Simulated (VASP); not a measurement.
**CrN: single point with PBEsol**

Crystal: CrN.

```xyz
2
Lattice="2.8054 0.0000 0.0000 -1.4027 2.4295 0.0000 0.0000 0.0000 2.4500" Properties=species:S:1:pos:R:3 pbc="T T T"
Cr    1.4027    0.8098    1.2250
N     0.0000    1.6197    0.0000
```

The cell comes from a database or a generator and needn't be the stable form of this composition.

The cell isn't the ideal one: strain +0.050 along x and y, -0.050 along z, atoms carried along.

```json
{
 "Program": "VASP 6.6.1",
 "Task": "single point",
 "Functional": "PBEsol",
 "Potentials or basis": "VASP PAW PBE potentials, release 64 (Cr_pv, N)",
 "Cutoff": "520 eV",
 "k mesh": "21 × 21 × 18",
 "Occupations": "gaussian, width 0.15 eV",
 "Spin": "no spin polarisation",
 "Dipole correction": "no",
 "Further INCAR settings": "ALGO = Fast; EDIFF = 1e-06; NBANDS = 16"
}
```

- Pressure: -15.5 GPa
- Band gap on the k mesh: none (metal or under the smearing width)

Stress tensor (GPa, compression positive):
```
-35.20   0.00   0.00
  0.00 -35.20   0.00
  0.00   0.00  23.78
```

Levels at points of the mesh, in eV from the Fermi level:
```tsv
k point	band 4	band 5	band 6	band 7	band 8	band 9	band 10	band 11	band 12	band 13
(0.00, 0.00, 0.00)	-18.37	-5.11	-5.11	-3.94	-1.37	0.42	0.42	2.50	2.50	4.89
(0.00, 0.00, 0.50)	-15.46	-9.27	-4.23	-4.23	-1.32	-1.32	1.46	1.46	1.67	6.39
```

Run time: 55 s on 1 thread of Intel(R) Xeon(R) Platinum 8488C (Sapphire Rapids), on a shared host, peak memory 0.24 GiB.

Caveat: so large a pressure means that the cell lies far from this level's equilibrium, or that cutoff or potentials fall short; the potentials were made for another functional, which shifts forces and pressure; the run has no spin polarisation. Spin polarisation is off, so any magnetic state and its effect on volume and gap are missing.
